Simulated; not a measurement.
Density of states of HfCo₃B₂ (P6/mmm, a = 4.761 Å, b = 4.761 Å, c = 3.037 Å, α = 90.00°, β = 90.00°, γ = 120.00°), in states per eV and primitive cell, averaged over bins of 0.3 eV. Method: DFT PBEsol, scalar-relativistic, plane waves, PAW.

Plane waves to 420 eV, a k mesh through Γ of 12×12×12 on the computed 6-atom cell and Gaussian smearing (0.10 eV); no spin polarisation.

The cell is relaxed at this level. The states (both spins) are summed by tetrahedra on a 18×18×18 mesh at the self-consistent density. Energies are bin centres; the table starts no lower than −8 eV and ends at 6 eV, or lower where the solved bands end.

It is a metal at this level.

| E − E_F (eV) | total | Co 3d | Hf 5d | B 2p | B 2s |
| --- | --- | --- | --- | --- | --- |
| -7.90 | 1.73 | 0.43 | 0.18 | 0.15 | 0.81 |
| -7.60 | 1.32 | 0.48 | 0.11 | 0.10 | 0.54 |
| -7.30 | 0.69 | 0.24 | 0.05 | 0.11 | 0.22 |
| -7.00 | 0.53 | 0.13 | 0.04 | 0.17 | 0.10 |
| -6.70 | 0.79 | 0.16 | 0.06 | 0.32 | 0.07 |
| -6.40 | 1.04 | 0.23 | 0.07 | 0.44 | 0.07 |
| -6.10 | 1.64 | 0.43 | 0.13 | 0.70 | 0.07 |
| -5.80 | 1.87 | 0.56 | 0.14 | 0.78 | 0.09 |
| -5.50 | 2.37 | 0.93 | 0.17 | 0.86 | 0.11 |
| -5.20 | 2.97 | 1.31 | 0.21 | 0.90 | 0.18 |
| -4.90 | 4.10 | 1.97 | 0.25 | 1.32 | 0.13 |
| -4.60 | 2.92 | 1.49 | 0.20 | 0.87 | 0.11 |
| -4.30 | 4.28 | 2.48 | 0.31 | 1.01 | 0.16 |
| -4.00 | 3.86 | 2.28 | 0.22 | 1.05 | 0.12 |
| -3.70 | 7.91 | 4.98 | 0.65 | 1.82 | 0.17 |
| -3.40 | 7.76 | 5.23 | 0.99 | 1.13 | 0.07 |
| -3.10 | 5.62 | 3.93 | 0.60 | 0.83 | 0.04 |
| -2.80 | 7.36 | 5.74 | 0.50 | 0.85 | 0.02 |
| -2.50 | 5.04 | 3.97 | 0.44 | 0.33 | 0.01 |
| -2.20 | 5.99 | 4.61 | 0.67 | 0.20 | 0.01 |
| -1.90 | 7.51 | 5.86 | 0.90 | 0.29 | 0.01 |
| -1.60 | 6.23 | 4.62 | 0.85 | 0.39 | 0.02 |
| -1.30 | 8.04 | 6.97 | 0.40 | 0.42 | 0.03 |
| -1.00 | 8.41 | 7.69 | 0.29 | 0.25 | 0.04 |
| -0.70 | 7.90 | 7.12 | 0.30 | 0.28 | 0.04 |
| -0.40 | 3.83 | 3.13 | 0.25 | 0.27 | 0.04 |
| -0.10 | 2.50 | 1.76 | 0.20 | 0.35 | 0.04 |
| 0.20 | 3.01 | 1.63 | 0.80 | 0.35 | 0.07 |
| 0.50 | 3.21 | 1.73 | 0.92 | 0.37 | 0.05 |
| 0.80 | 3.19 | 1.89 | 0.67 | 0.35 | 0.02 |
| 1.10 | 5.52 | 3.01 | 1.34 | 0.81 | 0.03 |
| 1.40 | 4.61 | 2.45 | 1.12 | 0.78 | 0.05 |
| 1.70 | 2.41 | 0.96 | 0.76 | 0.50 | 0.07 |
| 2.00 | 1.72 | 0.58 | 0.58 | 0.42 | 0.07 |
| 2.30 | 1.61 | 0.48 | 0.65 | 0.36 | 0.07 |
| 2.60 | 1.31 | 0.37 | 0.58 | 0.26 | 0.06 |
| 2.90 | 1.45 | 0.40 | 0.70 | 0.26 | 0.06 |
| 3.20 | 1.76 | 0.45 | 0.84 | 0.33 | 0.08 |
| 3.50 | 2.16 | 0.51 | 1.06 | 0.44 | 0.09 |
| 3.80 | 2.32 | 0.46 | 1.13 | 0.55 | 0.11 |
| 4.10 | 3.77 | 0.66 | 1.85 | 0.94 | 0.15 |
| 4.40 | 2.69 | 0.46 | 1.28 | 0.59 | 0.23 |
| 4.70 | 1.87 | 0.32 | 0.74 | 0.41 | 0.30 |
| 5.00 | 1.74 | 0.36 | 0.36 | 0.48 | 0.42 |
| 5.30 | 3.69 | 0.57 | 0.99 | 1.14 | 0.73 |
| 5.60 | 3.10 | 0.35 | 1.01 | 0.97 | 0.45 |

The columns after the total are the main Löwdin projections on the occupied valence shells of the potentials; 4 others are left out. The rest of the total lies in those, in shells that are empty in the free atom, which aren't projected, and between the atoms.

Spin-orbit coupling is left out, which matters for the bands of heavy elements.

A ferromagnetic start lost its moments in a first run, so spin was left out; other magnetic orders weren't tried.

Cost: 1 run of about 2.1 core-minutes, on Arm Neoverse V2 (shared hosts).